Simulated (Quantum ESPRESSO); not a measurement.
## TiAu: single point with PBE

The system is TiAu.

```
CELL_PARAMETERS angstrom
3.25400 0.00000 0.00000
0.00000 3.25400 0.00000
0.00000 0.00000 3.25400
ATOMIC_POSITIONS crystal
Au 0.00000 0.00000 0.00000
Ti 0.50000 0.50000 0.50000
```

Measurements of this composition are mostly on another form, of space group No. 51.

```
Program             : Quantum ESPRESSO 7.5
Task                : single point
Functional          : PBE
Potentials or basis : SSSP 1.3 efficiency PBE
Cutoff              : 816 eV
Density cutoff      : 5987 eV
k mesh              : 8 × 8 × 8
Occupations         : fermi-dirac, width 0.05 eV
Spin                : no spin polarisation
Mixing beta         : 0.5
Most SCF iterations : 120
SCF threshold       : 4e-10 Ry
```

```yaml
Pressure: 0.8 GPa
Band_gap_on_the_k_mesh: none (metal or under the smearing width)
```

Levels at points of the mesh, in eV from the Fermi level:
```csv
k point,band 14,band 15,band 16,band 17,band 18,band 19
"(0.00, 0.00, 0.00)",-4.38,0.24,0.24,1.91,1.91,1.91
"(0.00, 0.00, -0.50)",-3.89,-2.44,-0.81,0.23,0.23,1.40
"(0.00, -0.50, -0.50)",-2.10,-0.34,-0.34,0.67,1.90,1.90
"(-0.50, -0.50, -0.50)",-1.92,-1.92,-1.92,2.16,2.16,2.31
```

Wall time 28 s on 1 thread of Arm Neoverse V2 (shared host), peak memory 0.2 GiB.

The run has no spin-orbit coupling, so splittings on Au are missing.
